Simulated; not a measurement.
**Is this Cr2N structure a true minimum?**

It was relaxed at this level from a measured cell (COD).

These are results of DFT PBE, scalar-relativistic, plane waves, PAW, not measurements. Plane waves to 420 eV, a k mesh through Γ of 12×12×8 on the computed 9-atom cell and Gaussian smearing (0.10 eV); no spin polarisation.

The cell below (9 atoms, space group P-31m (No. 162)) is relaxed within its symmetry.

```yaml
crystal:
  lattice:
    - [4.77196, 0.00000, 0.00000]
    - [-2.38598, 4.13264, 0.00000]
    - [0.00000, 0.00000, 4.40335]
  atoms:
    - { symbol: Cr, position: [0.32581, 0.00000, 0.25370] }
    - { symbol: Cr, position: [0.00000, 0.32581, 0.25370] }
    - { symbol: Cr, position: [0.67419, 0.67419, 0.25370] }
    - { symbol: Cr, position: [0.00000, 0.67419, 0.74630] }
    - { symbol: Cr, position: [0.67419, 0.00000, 0.74630] }
    - { symbol: Cr, position: [0.32581, 0.32581, 0.74630] }
    - { symbol: N, position: [0.33333, 0.66667, 0.50000] }
    - { symbol: N, position: [0.66667, 0.33333, 0.50000] }
    - { symbol: N, position: [0.00000, 0.00000, 0.00000] }
```

For the test it was strained at random (σ = 1.5 % a component), the atoms were moved at random (σ = 0.05 Å), and all was relaxed again on a coarse 6×6×6 mesh (in the run’s order of axes) with 0.20 eV smearing, with no symmetry imposed.

Trial moments died out on the coarse mesh, so the last step has no spin; another magnetic start might hold.

Q: What happens?

A: It returns, within 1 meV/atom of the unmoved cell on that mesh and with the same symmetry when read at 0.1 Å. So it is stable against the distortions that fit this cell and that this random move excites. Modes that don't fit the cell aren't tested.

Wall times with 9 atoms in the input, where recorded: PBE single point (2 runs), 10 to 42 s each; PBE cell relaxation (2 runs), 3 to 7.4 min each. They ran on one thread of Intel Xeon at 2.7 GHz. Launch command: `dft run input.yaml --threads 1 --pin off --max-ram 2560MiB --backend cpu --events-out ev --progress --plain --runs-dir out`. The times give a sense of scale, and aren't a controlled comparison. The hosts were shared, so the times are rough. The program was a development build.
